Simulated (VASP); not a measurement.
Crystal: TiClO.

```
Ti Cl O
1.0
     3.38000    0.00000    0.00000
     0.00000    3.79000    0.00000
     0.00000    0.00000    8.03000
Ti Cl O
2 2 2
Direct
  0.50000 0.00000 0.87800
  0.00000 0.50000 0.12200
  0.00000 0.00000 0.68000
  0.50000 0.50000 0.32000
  0.00000 0.00000 0.06500
  0.50000 0.50000 0.93500
```

* Program: VASP 6.6.1
* Task: relaxation of cell and atoms
* Functional: PBE
* Potentials or basis: VASP PAW PBE potentials, release 64 (Ti_sv, Cl, O)
* Cutoff: 600 eV
* k mesh: 6 × 5 × 3
* Occupations: fermi-dirac, width 0.05 eV
* Spin: no spin polarisation
* Hubbard terms: Ti d U = 4 eV

At the start: pressure 7.3 GPa; volume 17.14 Å³/atom.

Question: Where does the relaxation end?

Answer: Over 31 steps the energy falls by 81.2 meV/atom and the volume is 18.67 Å³/atom (+8.9 %); space group Pmmn (No. 59, to 0.05 Å).

The path:
| step | energy change (eV) | largest force (eV/Å) | pressure (GPa) | volume (Å³) |
| --- | --- | --- | --- | --- |
| 1 | 0.0000 | 1.7640 | 7.29 | 102.87 |
| 2 | -0.1658 | 0.8674 | -6.09 | 114.87 |
| 3 | -0.3001 | 0.2677 | -1.53 | 109.76 |
| 4 | -0.3929 | 0.1327 | -1.23 | 108.62 |
| 5 | -0.4473 | 0.2042 | -0.61 | 107.15 |
| 6 | -0.4490 | 0.2448 | -0.42 | 106.79 |
| 7 | -0.4705 | 0.1247 | 0.60 | 105.64 |
| 8 | -0.4712 | 0.0983 | 0.83 | 105.39 |
| 9 | -0.4727 | 0.1362 | -0.63 | 106.84 |
| 10 | -0.4742 | 0.0868 | -0.04 | 106.23 |
| 11 | -0.4752 | 0.0721 | 0.05 | 106.33 |
| 12 | -0.4764 | 0.0851 | 0.22 | 106.63 |
| 13 | -0.4770 | 0.0891 | 0.16 | 106.80 |
| 14 | -0.4781 | 0.1002 | -0.04 | 107.31 |
| 15 | -0.4784 | 0.1238 | -0.45 | 108.34 |
| 16 | -0.4786 | 0.1149 | -0.33 | 107.96 |
| 17 | -0.4793 | 0.1097 | -0.24 | 108.04 |
| 18 | -0.4809 | 0.0948 | -0.07 | 108.30 |
| 19 | -0.4817 | 0.1459 | 0.31 | 108.81 |
| 20 | -0.4826 | 0.1357 | 0.25 | 109.15 |
| 21 | -0.4846 | 0.1066 | 0.14 | 110.18 |
| 22 | -0.4851 | 0.0619 | -0.06 | 112.24 |
| 23 | -0.4854 | 0.0659 | -0.02 | 111.54 |
| 24 | -0.4868 | 0.0525 | 0.05 | 111.77 |
| 25 | -0.4871 | 0.0382 | 0.08 | 112.04 |
| 26 | -0.4872 | 0.0422 | 0.02 | 111.96 |
| 27 | -0.4872 | 0.0449 | 0.03 | 111.91 |
| 28 | -0.4872 | 0.0440 | 0.05 | 111.93 |
| 29 | -0.4872 | 0.0432 | 0.05 | 111.94 |
| 30 | -0.4872 | 0.0206 | -0.02 | 112.05 |
| 31 | -0.4872 | 0.0025 | -0.02 | 112.01 |

Final structure:
```xyz
6
Lattice="3.1591 0.0000 0.0000 0.0000 3.8787 0.0000 0.0000 0.0000 9.1411" Properties=species:S:1:pos:R:3 pbc="T T T"
Ti    1.5796    0.0000    8.1079
Ti    0.0000    1.9394    1.0332
Cl    0.0000    0.0000    6.2937
Cl    1.5796    1.9394    2.8474
O     0.0000    0.0000    0.5439
O     1.5796    1.9394    8.5972
```

Caveat: this functional lacks dispersion, which binds the layers, so the pressure and a relaxed spacing across them are unreliable; U without spin polarisation on a metal has little footing.

Cost: the PBE+U cell relaxation behind this (6 atoms in its input) needed 18 min of wall time on one MPI rank of Intel Xeon Platinum 8375C (Ice Lake). Launch command: `mpirun -np 1 vasp_std > vasp.out`. The host was shared, so the time is rough.
